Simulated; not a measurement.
# Tl2O3, one structure, two calculations

Cell: a structure deposited in the COD, taken as it stands.

```cif
data_Tl2O3
_symmetry_space_group_name_H-M 'Ia-3'
_symmetry_Int_Tables_number 206
_cell_length_a 10.5363
_cell_length_b 10.5363
_cell_length_c 10.5363
_cell_angle_alpha 90.000
_cell_angle_beta 90.000
_cell_angle_gamma 90.000
loop_
_atom_site_label
_atom_site_type_symbol
_atom_site_symmetry_multiplicity
_atom_site_Wyckoff_symbol
_atom_site_fract_x
_atom_site_fract_y
_atom_site_fract_z
Tl1 Tl 24 d 0.4657 0.5000 0.7500
Tl13 Tl 8 b 0.2500 0.2500 0.2500
O O 48 e 0.3897 0.3982 0.1431
```

One atom of each set is listed; the run and its k-mesh use a cell of 40 atoms with edges of 9.12, 9.12, 9.12 Å.

First run. Level of theory: DFT, PBE, plane waves and PAW, scalar-relativistic, 420 eV cutoff, Γ-centred 4×4×4 k-points, Fermi–Dirac smearing 0.02 eV.

| site | V_zz (10²¹ V/m²) | η |
| --- | --- | --- |
| Tl1 | -12.50 | 0.13 |
| Tl13 | 16.10 | 0.00 |
| O | -2.89 | 0.93 |

Second run. The same atoms and settings, except that the mesh is 5×5×5 and the Fermi–Dirac smearing is 0.05 eV.

**Question.** Given the first result, estimate the second.

**Answer.** 

```csv
site,V_zz,η,change of V_zz
Tl1,-12.48,0.12,+0.02
Tl13,16.12,0.00,+0.02
O,-2.84,0.98,+0.05
```

The largest change of V_zz is on O, from -2.89 to -2.84. In per cent, |V_zz| changes by 0 on Tl, -2 on O (all sites that start above 2).

At this cell the PBE pressure is 11 GPa, so with PBE the cell would grow if it were relaxed. The entry's cell may itself be off. The largest force is 1.8 eV/Å, so the atoms aren't at the calculated equilibrium and relaxing them would move these values. Spin–orbit coupling is left out, which by the program's warning shifts gradients at and beside heavy atoms such as Tl by some per cent, and by up to a factor of two. Semilocal functionals make gaps too small and can close them, so the real compound need not be a metal.

Of two timed runs behind this (inputs of 40 atoms), the shorter took 2.7 min of wall time and the longer 4.3 min, on one thread of Arm Neoverse V1. Launch command: `dft run input.yaml --threads 1 --pin off --max-ram 3072MiB --backend cpu --events-out ev --progress --plain --runs-dir out`. The hosts were shared, so the times are rough. The program was a development build.
